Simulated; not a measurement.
# MgRh₂O₄: O-17 NMR of the central transition

Cell: a COD entry, ions relaxed with PBE at fixed cell.

```
Mg Rh O
1.0
     0.00000    4.26500    4.26500
     4.26500    0.00000    4.26500
     4.26500    4.26500    0.00000
Mg Rh O
2 4 8
Direct
  0.50000 0.50000 0.50000
  0.75000 0.75000 0.75000
  0.12500 0.12500 0.12500
  0.62500 0.12500 0.12500
  0.12500 0.12500 0.62500
  0.12500 0.62500 0.12500
  0.88468 0.88468 0.88468
  0.90405 0.36532 0.36532
  0.88468 0.88468 0.34595
  0.36532 0.90405 0.36532
  0.34595 0.88468 0.88468
  0.36532 0.36532 0.36532
  0.88468 0.34595 0.88468
  0.36532 0.36532 0.90405
```

Atom numbers follow the list; atoms alike are taken as one site, whose name carries the number of the first.

Level of theory: DFT, PBE, plane waves and PAW, scalar-relativistic, 420 eV cutoff, Γ-centred 4×4×4 k-points, Fermi–Dirac smearing 0.02 eV.

O-17 has I = 5/2 and Q = -25.58 mb (Pyykkö 2018); at 11.7 T its Larmor frequency is ν₀ = 67.6 MHz. Only the quadrupole interaction is simulated: positions count from each site's isotropic chemical shift, and J coupling is left out, as are shift anisotropy and dipolar coupling, which fast spinning averages.

Question: What does the O-17 spectrum (fast magic-angle spinning) show for each site?

Answer: 

```csv
site,first shell,C_Q (MHz),η,P_Q (MHz),δ_QIS (ppm),breadth (kHz)
O,"1 Mg at 1.99 Å, 3 Rh at 2.05 Å",1.18,0.00,1.18,-1.82,0.263
```

δ_QIS = −(ν_Q²/30ν₀²)[I(I+1) − 3/4](1 + η²/3) × 10⁶ ppm with ν_Q = 3|C_Q|/[2I(2I−1)]; it falls as 1/B₀² in ppm, and the breadth as 1/B₀ in kHz.

An axis of threefold or higher order runs through O, so V_zz lies along it and η is zero.

At this cell the PBE pressure is 6 GPa, so with PBE the cell would grow if it were relaxed. Without spin–orbit coupling (the program notes it for Rh) the gradients can shift by some per cent, and by up to a factor of two, as the program warns.

The relaxation (4 steps) took 24 s of wall time (24 s of CPU time) and 0.59 GiB at its peak, on 1 thread of Intel Xeon Platinum 8259CL CPU @ 2.50GHz (Skylake/Cascade Lake) (x86_64; 32 cores open to the job, memory cap 2.5 GiB, no GPU), a shared host with a load of 0.4 a core.
